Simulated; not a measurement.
Runs of the program on LaP. It takes space group Fm-3m (No. 225, cubic). Conventional cell: a = 6.025 Å, b = 6.025 Å, c = 6.025 Å, α = 90.00°, β = 90.00°, γ = 90.00°. La (site symmetry m-3m) has 6 P at 3.01 Å as nearest neighbours. P (site symmetry m-3m) has 6 La at 3.01 Å as nearest neighbours.

| U | gap on the mesh (eV) | pressure (GPa) |
| --- | --- | --- |
| La f U = 2 eV | none | -1.6 |
| La f U = 1 eV | none | -1.6 |
| La f U = 3 eV | none | -1.4 |
| La f U = 5 eV | none | -1.2 |
| La f U = 8 eV | none | (a) |

Alike in all rows: task projected density of states; level PBEsol+U; potentials or basis built-in PAW; no spin polarisation; cell as given; k mesh 8 × 8 × 8; cutoff (eV) 420; smearing fermi-dirac 0.05 eV.

Problem. Estimate the missing entries.

Solution. (a) -0.8.

Caveats: the magnetic or orbital state may not be the lowest; U without spin polarisation on a metal has little footing; the PAW data sets come from PBE, with cores solved anew for the run's functional, which leaves a small shift of forces and pressure; the U is typed as a test and isn't derived for this compound.

A k mesh can miss the band edges, and the runs leave out spin-orbit coupling on La.

A gap of «none» marks a metal or a gap under the smearing width.

Time and hardware: 5 timed runs behind this (inputs of 2 atoms) needed 2.4 to 2.5 s of wall time each (median 2.5 s), on 2 threads of Intel Xeon Platinum 8488C (Sapphire Rapids). Launch command: `dft run input.yaml --threads 2 --pin off --max-ram 5632MiB --backend cpu --events-out ev --progress --plain --runs-dir out`. The hosts were shared, so the times are rough. The program was a development build.
